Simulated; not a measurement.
Zr2H3: competing structures

All numbers below come from DFT PBE, scalar-relativistic, plane waves, PAW. All cells share a 420 eV cutoff and Γ-centred k meshes spaced at most 0.3 Å⁻¹ (0.19 for metals, 2π included).

Temperature and zero-point effects are left out. Only the structures computed here compete, so a lower one can exist. The k mesh leaves about 4 meV/atom of noise in metals. No run is spin-polarised.

```csv
#,started from,space group,atoms,V (Å³/atom),ΔE (meV/atom),gap on mesh (eV)
1,sites of a reported Mg3P2 cell,Pn-3m (No. 224),10,10.9,0,0.00
2,tetradymite type,R-3m (No. 166),5,13.0,270,0.00
```

The lowest structure: Space group Pn-3m (No. 224), cubic, a = 4.774 Å. Zr has 6 H at 2.07 Å; H is coordinated by 4 Zr at 2.07 Å and 4 H at 2.39 Å. Its energy against the elements is -0.51 eV/atom. Energies over the elements count from the lowest elemental structures computed at the same level (H₂ as a molecule), with no empirical corrections.

Space group Pn-3m:1 (No. 224). a = 4.774 Å, b = 4.774 Å, c = 4.774 Å, α = 90.00°, β = 90.00°, γ = 90.00°
```csv
atom,site,symmetry,x,y,z
Zr,4b,.-3m,0.2500,0.2500,0.2500
H,6d,-42.m,0.0000,0.5000,0.5000
```

The second: Space group R-3m (No. 166), trigonal, a = 3.150 Å, c = 22.774 Å. Zr is coordinated by 3 H at 2.10 Å and 3 H at 2.27 Å; H on Wyckoff site a (1 atom of the primitive cell) is coordinated by 6 Zr at 2.27 Å; H on Wyckoff site c (2 atoms of the primitive cell) has 3 Zr at 2.10 Å.

Cost: 6 of the runs behind this (inputs of 2 to 10 atoms) took 4.1 s to 4.3 min of wall time each (median 25 s), on one thread of Intel Xeon Platinum 8259CL (Skylake/Cascade Lake), where recorded. For example: PBE relaxation (2 atoms), 9.1 s; PBE cell relaxation (3 runs, 2 to 10 atoms), 38 s to 4.3 min each. Each time covers all that its run computed. Some hosts were shared, and the program was a development build.
